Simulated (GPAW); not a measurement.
Ti3Nb: relaxation of cell and atoms with PBEsol+D4

Crystal: Ti3Nb.

```
Nb Ti
1.0
     4.13343    0.00000    0.00000
     0.00000    4.13343    0.00000
     0.00000    0.00000    4.13343
Nb Ti
1 3
Direct
  0.00000 0.00000 0.00000
  0.50000 0.50000 0.00000
  0.50000 0.00000 0.50000
  0.00000 0.50000 0.50000
```

The cell comes from a database or a generator and needn't be the stable form of this composition.

| Item | Value |
| --- | --- |
| Program | GPAW 26.7.0 |
| Task | relaxation of cell and atoms |
| Functional | PBEsol |
| Dispersion | D4 |
| Potentials or basis | PAW data sets generated in the run's folder for this functional |
| Cutoff | 600 eV |
| Basis | pw |
| k mesh | 7 × 7 × 7 |
| Occupations | fermi-dirac, width 0.05 eV |
| Spin | no spin polarisation |
| Maxiter | 150 |
| Optimizer | BFGS |
| Fmax | 0.02 eV/Å |
| Max steps | 60 |
| Convergence | density=1e-05 forces=0.0001 |

```json
{
 "Relaxed volume": "16.72 Å³/atom",
 "Relaxed cell": "a = 4.059 Å, b = 4.059 Å, c = 4.059 Å, α = 90.00°, β = 90.00°, γ = 90.00°",
 "Space group after relaxing (to 0.05 Å)": "Pm-3m (No. 221)",
 "Energy gained by relaxing": "16.8 meV/atom",
 "Ionic steps": "4",
 "Pressure after relaxing": "0.0 GPa",
 "Band gap on the k mesh": "none (metal or under the smearing width)",
 "Dispersion energy per atom": "-0.141 eV"
}
```

The path:
```csv
step,energy change (eV),largest force (eV/Å),pressure (GPa),volume (Å³)
1,0.0000,0.0000,-6.59,70.62
2,-0.0192,0.0000,-5.73,70.07
3,-0.0664,0.0000,0.28,66.73
4,-0.0671,0.0000,-0.01,66.87
```

Final structure:
```
CELL_PARAMETERS angstrom
4.05901 0.00000 0.00000
0.00000 4.05901 0.00000
0.00000 0.00000 4.05901
ATOMIC_POSITIONS crystal
Nb 0.00000 0.00000 0.00000
Ti 0.50000 0.50000 0.00000
Ti 0.50000 0.00000 0.50000
Ti 0.00000 0.50000 0.50000
```

Levels at points of the mesh, in eV from the Fermi level:
| k point | band 22 | band 23 | band 24 | band 25 | band 26 | band 27 |
| --- | --- | --- | --- | --- | --- | --- |
| (0.00, 0.00, 0.00) | -2.36 | -2.36 | 0.72 | 0.72 | 0.72 | 2.63 |

It took 2.7 min on 1 thread of Arm Neoverse V1 (shared host), peak memory 0.3 GiB.

Caveat: the real-space grid changes only in steps as the cell moves; pairwise dispersion overbinds metals, which lowers pressure and volume.
